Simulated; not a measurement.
**Does MgZnO2 in R-3m form from MgO and ZnO?**

Plane-wave DFT with scalar-relativistic PAW potentials, cutoff 420 eV, Γ-centred meshes chosen by cell and gap, Gaussian smearing with energies taken to zero width. Every cell was relaxed (cell and atoms) in a run of its own, within the symmetry of its start. Functional: PBEsol.

The ternary relaxed to R-3m, 4 atoms in the computed cell, a = 3.006 Å, c = 14.609 Å; sites (symmetry × multiplicity) Mg -3m × 3, Zn -3m × 3, O 3m × 6.

Total energies hold large constants for each element; a whole number of eV per atom of each element is taken off below, which cancels in a balanced reaction.

| compound | lowest structure computed | structures tried | V (Å³/atom) | gap on mesh (eV) | E (eV per formula unit, common shift removed) |
| --- | --- | --- | --- | --- | --- |
| MgZnO2 | R-3m | 1 | 9.53 | 2.58 | -8.7909 |
| MgO | Fm-3m | 4 | 9.35 | 4.62 | -5.8714 |
| ZnO | P6_3mc | 4 | 11.78 | 0.70 | -3.1290 |

**Question.** Balance the reaction and work out its energy at 0 K.

**Answer.** The balance is MgO + ZnO → MgZnO2. ΔE = 0.210 eV per formula unit, 52 meV/atom, and the volume changes by -9.9 %. This form of the ternary lies above these binaries, so at 0 K it is at best metastable, by at least this much. The ternary is denser, so pressure favours it: ΔE/ΔV with rigid cells gives about 8 GPa, a scale only, since the binaries may first turn into denser forms of their own. Against the elements it is bound by 2.07 eV/atom, 39 times the size of this reaction energy: the binaries together are bound more strongly still, and stability is decided by the small difference. A lower form of a binary that wasn't tried would raise the value, and a lower form of the ternary would lower it.

Timing: 6 timed runs behind this (inputs of 2 to 4 atoms) needed 0.83 to 52 s of wall time each (median 6.5 s), on 1 to 4 threads of various AMD EPYC, Arm Neoverse and Intel Xeon processors (where recorded). Launch command of the longest: `dft run input.yaml --threads 1 --pin off --max-ram 2560MiB --backend cpu --events-out ev --progress --plain --runs-dir out`. Some hosts were shared with other jobs. The program was a development build.
